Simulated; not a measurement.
NbRh under changes of volume

One of the cells (15.383 Å³/atom); the others are scaled copies at fixed shape and fractional positions:

```
Rh Nb
1.0
     2.84200    0.00000    0.00000
     0.00000    2.84200    0.00000
     0.00000    0.00000    3.80900
Rh Nb
1 1
Direct
  0.50000 0.50000 0.50000
  0.00000 0.00000 0.00000
```

```yaml
Program: an electronic-structure code
Functional: PBE
Potentials_or_basis: built-in PAW
Cutoff: "420 eV (not typed: the program's choice for these potentials)"
k_mesh: 9 × 9 × 7
Occupations: fermi-dirac, width 0.05 eV
Spin: no spin polarisation
```

```csv
volume (Å³/atom),energy over the lowest point (meV/atom),pressure (GPa)
14.460,99.80,25.1
14.767,58.10,18.5
15.075,28.42,12.6
15.383,9.55,7.3
15.690,0.40,2.5
15.998,0.00,-1.9
16.306,?,?
```

Question: What does the run at 16.306 Å³/atom give?

Answer: Energy over the lowest point 7.47 meV/atom; pressure -5.7 GPa.

Worked out: A Birch-Murnaghan fit of order 3 (a polynomial in V^(-2/3)) to the other rows has its minimum at 15.86 Å³/atom with B0 = V·E''(V) = 220 GPa and B' = 4.6 at fixed shape and positions, which overstates the stiffness. It gives 7.40 meV/atom at 16.306 Å³/atom, against the run's 7.47, and -dE/dV = -5.8 GPa, against -5.7.

Energies are extrapolated to zero smearing.

Timing: 7 timed runs behind this (PBE single point; inputs of 2 atoms) took 1.8 to 2.1 s of wall time each (median 1.9 s), on 2 threads of Intel Xeon at 2.7 GHz. Launch command: `dft run input.yaml --threads 2 --pin off --max-ram 5120MiB --backend cpu --events-out ev --progress --plain --runs-dir out`. The hosts were shared with other jobs. The program was a development build.
